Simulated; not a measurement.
InTe:

```xyz
2
Lattice="0.0000 3.0800 3.0800 3.0800 0.0000 3.0800 3.0800 3.0800 0.0000" Properties=species:S:1:pos:R:3 pbc="T T T"
Te    3.0800    3.0800    3.0800
In    0.0000    0.0000    0.0000
```

| Quantity | Value |
| --- | --- |
| Program | unnamed code |
| Task | single point |
| Functional | PBE |
| Potentials or basis | built-in PAW |
| Cutoff | 420 eV (not typed: the program's choice for these potentials) |
| k mesh | 8 × 8 × 8 |
| Occupations | fermi-dirac, width 0.05 eV |
| Spin | no spin polarisation |

On this cell: pressure 3.0 GPa; largest force zero by symmetry; band gap on the k mesh none (metal or under the smearing width).

The same run follows on a disturbed copy (atoms moved at random, drawn with an rms of 0.05 Å):

```xyz
2
Lattice="0.0000 3.0800 3.0800 3.0800 0.0000 3.0800 3.0800 3.0800 0.0000" Properties=species:S:1:pos:R:3 pbc="T T T"
Te    3.0747    3.0647    3.1047
In   -0.0216    0.0164   -0.0363
```

Q: What changes?

A: The energy (extrapolated to zero smearing) moves by +2.5 meV/atom; pressure 3.1 GPa; largest force 0.140 eV/Å; band gap on the k mesh none (metal or under the smearing width).

Forces on the atoms (eV/Å):
```
Te  -0.032  0.062 -0.121
In   0.032 -0.062  0.121
```

Stress tensor (GPa, compression positive):
```
 3.00  0.00  0.00
 0.00  3.05 -0.01
 0.00 -0.01  3.24
```

Cost: of two timed runs behind this (PBE single point; inputs of 2 atoms), the shorter needed 2.5 s of wall time and the longer 19 s, on one thread of Intel Xeon at 2.3 GHz. Launch command: `dft run input.yaml --threads 1 --pin off --max-ram 3584MiB --backend cpu --events-out ev --progress --plain --runs-dir out`. The hosts were shared, and the program was a development build.
